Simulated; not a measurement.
# BeSe under changes of volume

One of the cells (16.290 Å³/atom); the others are scaled copies at fixed shape and fractional positions:

```
Se Be
1.0
     0.00000    2.53500    2.53500
     2.53500    0.00000    2.53500
     2.53500    2.53500    0.00000
Se Be
1 1
Direct
  0.75000 0.75000 0.75000
  0.00000 0.00000 0.00000
```

```yaml
Program: an electronic-structure code
Functional: PBEsol
Potentials_or_basis: all-electron LAPW, scalar-relativistic
Cutoff: 284 eV (chosen from the basis error)
Basis_error_allowed: 0.0005 eV/atom
k_mesh: 9 × 9 × 9
Occupations: fermi-dirac, width 0.05 eV
Spin: no spin polarisation
```

```tsv
volume (Å³/atom)	energy over the lowest point (meV/atom)	pressure (GPa)	gap on the mesh (eV)
15.313	41.07	9.2	2.33
15.639	24.71	6.9	2.38
15.965	12.81	4.8	2.43
16.290	4.97	2.9	2.47
16.616	0.80	1.2	2.52
16.942	0.00	-0.4	2.56
17.268	?	?	?
```

Task: What does the run at 17.268 Å³/atom give?

Result: Energy over the lowest point 2.25 meV/atom; pressure -1.8 GPa; gap on the mesh 2.60 eV.

Worked out: A Birch-Murnaghan fit of order 3 (a polynomial in V^(-2/3)) to the other rows has its minimum at 16.86 Å³/atom with B0 = V·E''(V) = 80 GPa and B' = 3.7. It gives 2.27 meV/atom at 17.268 Å³/atom, against the run's 2.25, and -dE/dV = -1.8 GPa, against -1.8. A straight line through the other rows of the gap, of slope 2.28 eV per unit of ln V, extrapolates to 2.61 eV, against the run's 2.60.

Energies are extrapolated to zero smearing.

Caveats: an odd mesh through Γ misses points on the zone boundary, where band edges often lie. Spin-orbit coupling on Se is left out.

Run times: 7 timed runs behind this (PBEsol single point; inputs of 2 atoms) took 3.8 to 4.4 s of wall time each (median 4.2 s), on one thread of Intel Xeon 6975P-C (Granite Rapids). Launch command: `dft run input.yaml --threads 1 --pin off --max-ram 3072MiB --backend cpu --events-out ev --progress --plain --runs-dir out`. The hosts were shared with other jobs. The program was a development build.
